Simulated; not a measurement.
## GdPd3 (AuCu3-type structure)

**What was measured.** A cell as deposited of cubic GdPd3 (space group Pm-3m), temperature not stated, from the Crystallography Open Database (1984), has a = 4.080 Å and 16.98 Å³/atom.

Level of theory: DFT, PBE+U (U_eff = 6 eV on Gd 4f), scalar-relativistic, collinear spin; plane waves to 420 eV with PAW datasets, 8×8×8 k-mesh, Gaussian smearing of 0.05 eV; PAW files: the program's generated set soft_2.

```
Gd Pd
1.0
     4.15456    0.00000    0.00000
     0.00000    4.15456    0.00000
     0.00000    0.00000    4.15456
Gd Pd
1 3
Cartesian
  0.0000 0.0000 0.0000
  0.0000 2.0773 2.0773
  2.0773 2.0773 0.0000
  2.0773 0.0000 2.0773
```

The start was a prototype's sites filled with these elements; the Crystallography Open Database holds the compound in this structure.

Magnetic state: ferromagnetic, site spin moments Gd 7.02 μB.

The cell above was scaled in volume, its shape and atoms being fixed by the lattice's symmetry. Energies are counted from the cell above.

Cell and atoms are those of this level's equilibrium.

| V (Å³/atom) | ΔE (meV/atom) | P from the stress (GPa) |
| --- | --- | --- |
| 16.941 | 22.95 | 7.93 |
| 17.210 | 11.74 | 5.50 |
| 17.569 | 2.79 | 2.59 |
| 17.927 | 0.00 | 0.00 |
| 18.286 | 2.64 | -2.29 |
| 18.644 | 10.11 | -4.33 |
| 19.182 | 29.20 | -6.97 |
| 19.720 | 56.38 | -9.17 |

Do the energies and the pressures agree? Compare −ΔE/ΔV between neighbouring points (1 meV/Å³ = 0.1602 GPa) with the mean of their pressures.

| interval (Å³/atom) | −ΔE/ΔV (GPa) | mean P (GPa) |
| --- | --- | --- |
| 16.94 to 17.21 | 6.7 | 6.7 |
| 17.21 to 17.57 | 4.0 | 4.0 |
| 17.57 to 17.93 | 1.2 | 1.3 |
| 17.93 to 18.29 | -1.2 | -1.1 |
| 18.29 to 18.64 | -3.3 | -3.3 |
| 18.64 to 19.18 | -5.7 | -5.6 |
| 19.18 to 19.72 | -8.1 | -8.1 |
They differ by 0.05 GPa at most.

What do the two routes give for V0, B0 and B0′?

A third-order Birch–Murnaghan fit of the energies: V0 = 17.93 Å³/atom, B0 = 122 GPa, B0′ = 5.0. A polynomial of P in ln V, with B = −dP/d ln V at P = 0: V0 = 17.93 Å³/atom, B0 = 122 GPa, B0′ = 5.0.

B0·V0 = 121.6 GPa × 17.93 Å³ = 13.60 eV/atom sets the scale: near the minimum ΔE ≈ ½ B0 V0 x², with x = V/V0 − 1, and a pressure of 1.2 GPa squeezes the volume by about 1 %. At the ends of the curve: x = −5.5 % predicts 20.5 meV/atom and the run gives 22.9; x = +10.0 % predicts 68.2 meV/atom and the run gives 56.4. The curve is steeper than the parabola on the compressed side and flatter on the expanded side: the bulk modulus rises with pressure.

**Comparison.** The computed cell (4.155 Å, 17.93 Å³/atom) differs from the database's by +5.6 % in volume, about +1.8 % in length. PBE tends to overestimate volumes, and a Hubbard U, which takes the open shell out of the bonding, usually adds to that.

No spin–orbit coupling, a notable omission for heavy elements. The run wasn't fully tested for a lower electronic state. Site moments are of spin, integrated over atomic spheres.

Run times: 8 of the runs behind this (inputs of 4 atoms) needed 2.3 to 7.7 s of wall time each (median 2.4 s), on 4 threads of AMD EPYC 9R45 (Zen 5). Launch command: `dft run input.yaml --threads 4 --pin off --max-ram 7168MiB --backend cpu --events-out ev --progress --plain --runs-dir out`. The hosts were shared, so the times are rough. The program was a development build.
